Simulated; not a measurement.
SnI4: do the settings matter for the field gradients?

Cell: a structure deposited in the COD, taken as it stands.

```cif
data_SnI4
_symmetry_space_group_name_H-M 'Pa-3'
_symmetry_Int_Tables_number 205
_cell_length_a 12.2600
_cell_length_b 12.2600
_cell_length_c 12.2600
_cell_angle_alpha 90.000
_cell_angle_beta 90.000
_cell_angle_gamma 90.000
loop_
_atom_site_label
_atom_site_type_symbol
_atom_site_symmetry_multiplicity
_atom_site_Wyckoff_symbol
_atom_site_fract_x
_atom_site_fract_y
_atom_site_fract_z
Sn Sn 8 c 0.1250 0.1250 0.1250
I9 I 8 c 0.2520 0.2520 0.2520
I17 I 24 d 0.9980 0.9980 0.2520
```

One atom of each set is listed.

Reference run. Method: Kohn–Sham DFT, PBE, plane waves and PAW, scalar-relativistic, 420 eV cutoff, Γ-centred 3×3×3 k-points, Fermi–Dirac smearing 0.02 eV.

Question: The input is changed as follows: `scf.mixing.algorithm`: not typed → broyden; `scf.mixing.beta`: not typed → 0.9; `hamiltonian.xc`: pbe → lda. What happens to V_zz (10²¹ V/m²) and η?

Answer: 

```json
{"site": "I9", "V_zz reference": "85.3", "η reference": "0.00", "V_zz changed": "85.7", "η changed": "0.00"}
{"site": "I17", "V_zz reference": "85.2", "η reference": "0.00", "V_zz changed": "85.5", "η changed": "0.00"}
```

The largest change of V_zz is on I9, from 85.3 to 85.7. Sites with |V_zz| of 0.02 or less aren't listed. SCF iterations: 7 and 7.

On the reference run: The values hang on the deposited positions: relaxing the atoms moves V_zz on Sn from -0.007 to -0.43. Without spin–orbit coupling the gradients at and beside I can be off by some per cent, at some sites by more.

Run times: 3 timed runs behind this (inputs of 40 atoms) took 91 s to 5.7 min of wall time each, on 4 threads of Intel Xeon Platinum 8259CL (Skylake/Cascade Lake). Launch command: `dft run input.yaml --threads 4 --pin off --max-ram 10240MiB --backend cpu --events-out ev --progress --plain --runs-dir out`. The hosts were shared with other jobs. The program was a development build.
